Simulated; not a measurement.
LiF: frozen-core PAW against all-electron methods

```
Li F
1.0
     0.00000    2.01400    2.01400
     2.01400    0.00000    2.01400
     2.01400    2.01400    0.00000
Li F
1 1
Cartesian
  0.0000 0.0000 0.0000
  2.0140 2.0140 2.0140
```

Atoms are numbered in the order listed.

The conventional cell has a = 4.028 Å, b = 4.028 Å, c = 4.028 Å, α = 90.00°, β = 90.00°, γ = 90.00°. Li (atom 1) is surrounded by 6 F at 2.01 Å. Around F (atom 2) lie 6 Li at 2.01 Å.

The cell is COD entry 1010990, as deposited and not checked against the literature; nothing was relaxed.

Methods: DFT, PBE, PAW with the program's default frozen-core files, scalar-relativistic; DFT, PBE, all-electron LAPW, scalar-relativistic.

For PAW: a Γ-centred 10×10×10 k mesh, Fermi–Dirac smearing of 0.03 eV, cutoff 420 eV, no spin polarisation. LAPW targets a basis error of 1 meV/atom. The runs share mesh, smearing and spin set-up. Plane-wave (PAW) pressures include the program's estimate of the Pulay term.

Stress and pressure are positive in compression.

Levels count from the top of the valence band.

PAW results:

```tsv
quantity	PAW
pressure (GPa)	2.12
band gap (eV)	9.088
highest filled level at X (eV)	-0.997
lowest empty level at X (eV)	14.820
highest filled level at K (eV)	-0.733
lowest empty level at K (eV)	14.502
```

Task: What does all-electron LAPW give for the same quantities?

Result: 
```
                      quantity    LAPW
                pressure (GPa)    2.02
                 band gap (eV)   9.066
highest filled level at X (eV)  -0.997
  lowest empty level at X (eV)  14.808
highest filled level at K (eV)  -0.734
  lowest empty level at K (eV)  14.489
```

Timing: of two timed runs behind this (inputs of 2 atoms), the shorter took 3.6 s of wall time and the longer 7.1 s, on one thread (processor not recorded). Launch command: `dft run input.yaml --threads 1 --pin off --max-ram 2048MiB --backend cpu --events-out ev --progress --plain --runs-dir out`. The program was a development build.
